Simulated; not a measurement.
The system is MnCl2 (Scacchite).

```xyz
3
Lattice="1.8430 1.0641 5.8233 -1.8430 1.0641 5.8233 0.0000 -2.1281 5.8233" Properties=species:S:1:pos:R:3 pbc="T T T"
Mn    0.0000    0.0000    0.0000
Cl    0.0000    0.0000   13.1025
Cl    0.0000    0.0000    4.3675
```

Base run:

* Program: an electronic-structure code
* Functional: HSE06 form with a typed share of exact exchange
* Potentials or basis: built-in PAW
* Cutoff: 420 eV (not typed: the program's choice for these potentials)
* k mesh: 5 × 5 × 5
* Occupations: fermi-dirac, width 0.05 eV
* Spin: collinear spin, ferromagnetic start
* Starting moments: [4.0, 0.0, 0.0] μB

Its results: band gap on the k mesh 4.08 eV, indirect (least direct gap 4.16 eV); pressure -0.6 GPa; net moment 5.00 μB per cell; site moments Mn +4.53; Cl +0.08 μB; largest force 0.556 eV/Å.

**Question.** After a change of settings the same cell gave: band gap on the k mesh 4.65 eV, indirect (least direct gap 4.74 eV); pressure -0.8 GPa; net moment 5.00 μB per cell; site moments Mn +4.54; Cl +0.08 μB; largest force 0.572 eV/Å. Which change was it?
A. screening (1/å) from 0.4 to 0.1
B. screening (1/å) from 0.4 to 0.2
C. screening (1/å) from 0.4 to 0.3
D. screening (1/å) from 0.4 to 0.15

**Answer.** B.

Caveats: the magnetic or orbital state may not be the lowest; odd divisions of the mesh miss points on the zone boundary, where band edges often lie, so the gap on the mesh can be too wide; the cell's inner coordinates are idealised or old, which leaves forces on the atoms; a cell with one magnetic atom can't hold antiferromagnetic order, which such compounds often take; the PAW data sets come from PBE, with cores solved anew for the run's functional, which leaves a small shift of forces and pressure; the thresholds are loose for stress.

Time and hardware: 6 timed runs behind this (inputs of 3 atoms) took 48 s to 1.9 min of wall time each (median 1.8 min), on 2 threads of Intel Xeon 6975P-C (Granite Rapids). Launch command: `dft run input.yaml --threads 2 --pin off --max-ram 5632MiB --backend cpu --events-out ev --progress --plain --runs-dir out`. The hosts were shared, so the times are rough. The program was a development build.
